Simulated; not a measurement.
Level of theory: DFT PBE, scalar-relativistic, plane waves, PAW. Settings: cutoff 420 eV, Γ-centred meshes spaced at most about 0.3 Å⁻¹, and about 0.25 Å⁻¹ or finer for metals (2π included), Gaussian smearing. No spin polarisation.

These are static total energies at zero pressure.

Question: Order these relaxed structures of In2Se3 by energy, lowest first, with the energy over the lowest of them.
A.

```
CELL_PARAMETERS angstrom
4.01123 0.00000 0.00000
-2.00561 3.47382 0.00000
0.00000 0.00000 10.58586
ATOMIC_POSITIONS crystal
In 0.66667 0.33333 0.82195
In 0.33333 0.66667 0.17805
Se 0.00000 0.00000 0.00000
Se 0.66667 0.33333 0.30494
Se 0.33333 0.66667 0.69506
```

B.

```
CELL_PARAMETERS angstrom
7.34867 0.00000 0.00000
-3.67433 6.36413 0.00000
0.00000 0.00000 19.94370
ATOMIC_POSITIONS crystal
In 0.33878 0.98932 0.00116
In 0.01068 0.34946 0.33450
In 0.99836 0.69701 0.47175
In 0.00164 0.30299 0.97175
In 0.98932 0.65054 0.83450
In 0.34946 0.33878 0.16783
In 0.65054 0.66122 0.66783
In 0.66122 0.01068 0.50116
In 0.30135 0.99836 0.63841
In 0.30299 0.30135 0.80508
In 0.69865 0.00164 0.13841
In 0.69701 0.69865 0.30508
Se 0.68061 0.02417 0.63492
Se 0.62990 0.66991 0.45103
Se 0.93437 0.27048 0.82905
Se 0.95999 0.62990 0.61770
Se 0.34356 0.31939 0.30159
Se 0.06563 0.72952 0.32905
Se 0.97583 0.65644 0.96825
Se 0.66991 0.04001 0.28437
Se 0.31939 0.97583 0.13492
Se 0.27048 0.33611 0.66239
Se 0.66389 0.93437 0.99572
Se 0.33611 0.06563 0.49572
Se 0.65644 0.68061 0.80159
Se 0.33009 0.95999 0.78437
Se 0.72952 0.66389 0.16239
Se 0.37010 0.33009 0.95103
Se 0.04001 0.37010 0.11770
Se 0.02417 0.34356 0.46825
```

C.

```
CELL_PARAMETERS angstrom
2.84680 0.00000 0.00000
0.00000 5.93597 0.00000
0.00000 0.00000 8.31784
ATOMIC_POSITIONS crystal
In 0.00000 0.50000 0.50000
In 0.00000 0.00000 0.50000
Se 0.00000 0.50000 0.17204
Se 0.00000 0.50000 0.82796
Se 0.00000 0.00000 0.00000
```

D.

```
CELL_PARAMETERS angstrom
2.08737 1.20514 8.50083
-2.08737 1.20514 8.50083
0.00000 -2.41029 8.50083
ATOMIC_POSITIONS crystal
In 0.20861 0.20861 0.20861
In 0.79139 0.79139 0.79139
Se 0.40076 0.40076 0.40076
Se 0.59924 0.59924 0.59924
Se 0.00000 0.00000 0.00000
```

Answer: B (0 meV/atom), A (49 meV/atom), D (514 meV/atom), C (815 meV/atom). Forms: B P6_1; A P-3m1; D R-3m; C Pmmm. Counting Se atoms around In (those within 1.25 times the shortest such distance or 1.15 times the sum of covalent radii, 1.27 where that leaves under three; a plus sign parts nearer from farther groups; the shortest distance is added where it exceeds 1.18 times the sum of covalent radii; a slash parts the counts of unlike sites): B has In 4/5; A has In 3+3; D has In 3; C has In 2/6+12 from 4.0 Å. Origin: A, reached from a Materials Project cell (its symmetry changed); B, reached from a Materials Project cell; C, invented; D, reached from a cell as deposited in COD.

Weakly bound directions are ill-defined at this level, which has no dispersion term (P-3m1), and this can change margins and order among such cells. Cells relaxed within their symmetry can be saddle points. Some structure types and database cells were kept out of the candidates from the start, so a known form may be missing.
